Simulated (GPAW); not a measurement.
A run of GPAW 26.7.0 is set up as follows.

run.py

```python
import numpy as np
from ase.dft.bandgap import bandgap
from ase.io import read, write
from gpaw import GPAW, PW
from gpaw.response.df import DielectricFunction

atoms = read('POSCAR')

calc = GPAW(mode=PW(450),
            xc='GLLBSC',
            kpts={'size': (7, 7, 7), 'gamma': True},
            occupations={'name': 'fermi-dirac', 'width': 0.05},
            nbands=28,
            convergence={'density': 1e-06},
            maxiter=50,
            txt='gpaw.txt')
atoms.calc = calc
energy = atoms.get_potential_energy()
calc.write('gs.gpw')
write('result.traj', atoms)
print('Fermi level:', round(calc.get_fermi_level(), 4), 'eV')
print(f'Gap: {bandgap(calc)[0]:.4f} eV, direct: {bandgap(calc, direct=True)[0]:.4f} eV')

dense = calc.fixed_density(kpts={'size': (15, 15, 15), 'gamma': True},
                           nbands=33, convergence={'bands': 27, 'eigenstates': 1e-7},
                           update_fermi_level=True, txt='dense.txt')
dense.write('dense.gpw', mode='all')

df = DielectricFunction('dense.gpw', frequencies={'type': 'nonlinear', 'domega0': 0.2, 'omega2': 5},
                        eta=0.2, ecut=40, nbands=27, txt='df.txt')
for i, q_c in enumerate([[0.1333333333, 0.0, 0.0], [0.4, 0.0, 0.0]]):
    eels0, eels = df.get_eels_spectrum(xc='RPA', q_c=q_c, filename=f'eels_{i}.csv')
    q = np.linalg.norm(2 * np.pi * np.array(q_c) @ atoms.cell.reciprocal())
    w = df.get_frequencies()
    print(f'|q| = {q:.4f} 1/A: loss peak at {w[eels[w < 45].argmax()]:.3f} eV (below 45 eV)')
```

Contents of POSCAR:

```
TaRu
1.0
    3.1870000000      0.0000000000      0.0000000000
    0.0000000000      3.1870000000      0.0000000000
    0.0000000000      0.0000000000      3.1870000000
Ta Ru
1 1
Direct
    0.5000000000      0.5000000000      0.5000000000
    0.0000000000      0.0000000000      0.0000000000
```

Potentials or basis: the program's PAW data sets (release 1.2.1) made for this functional, pw.

Run with:

```console
$ OMP_NUM_THREADS=1 python run.py
```

(1) Estimate the band gap on the k mesh, Kohn-Sham part alone.

## Answers

(1) none (metal or under the smearing width).

Caveat: the highest transitions drop out of the frequency grid; a model potential gives levels but no total energy; response on these states lacks terms of the Hamiltonian; the Lanczos chain is short for so many electrons, so humps in the spectrum may be artefacts.

Run time: the GPAW run behind this (2 atoms in its input) took 56 s on one thread of Arm Neoverse V2. The host was shared, so the time is rough.
